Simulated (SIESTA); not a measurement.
Crystal: AlAs.

```
CELL_PARAMETERS angstrom
5.66080 0.00000 0.00000
0.00000 5.66080 0.00000
0.00000 0.00000 5.66080
ATOMIC_POSITIONS crystal
As 0.25000 0.25000 0.25000
As 0.75000 0.75000 0.25000
As 0.75000 0.25000 0.75000
As 0.25000 0.75000 0.75000
Al 0.00000 0.00000 0.00000
Al 0.00000 0.50000 0.50000
Al 0.50000 0.00000 0.50000
Al 0.50000 0.50000 0.00000
```

Base run:

* Program: SIESTA 5.4.2
* Functional: PBE
* Potentials or basis: unnamed code (PBE files)
* Basis: DZP (energy shift 0.003 Ry; two zetas on semicore shells)
* Grid cutoff: 500 Ry
* Energy shift: 0.003 Ry
* k mesh: 5 × 5 × 5
* Occupations: fermi-dirac, width 0.05 eV
* Spin: no spin polarisation

Its results: band gap on the k mesh 1.58 eV; pressure 3.4 GPa.

**Question.** After a change of settings the same cell gave: band gap on the k mesh 1.81 eV; pressure 2.6 GPa. Which change was it?
A. potentials or basis from the unnamed code (PBE files) to PseudoDojo 0.4 stringent (PBE files); valence electrons from 72 to 104
B. potentials or basis from the unnamed code (PBE files) to SG15 1.2 with PseudoDojo 0.4 standard (PBE files); valence electrons from 72 to 32
C. potentials or basis from the unnamed code (PBE files) to PseudoDojo 0.5 standard (PBE files)
D. potentials or basis from the unnamed code (PBE files) to SPMS 1.0 (PBE files) or PseudoDojo by element

**Answer.** A.

Caveats: an odd mesh through Γ misses points on the zone boundary, where band edges often lie; the basis of atomic orbitals isn't converged, which shifts pressures, moduli and gaps; short orbitals over semicore shells can move pressures by several GPa (some runs); the valence orbitals were made in a potential fitted to the semicore shell under them, which widens gaps by tenths of an eV or more (some runs).

Timing: 6 timed runs behind this (PBE single point; inputs of 8 atoms) needed 1.9 to 2.8 min of wall time each (median 2.2 min), on one thread of Arm Neoverse V2. The hosts were shared with other jobs.
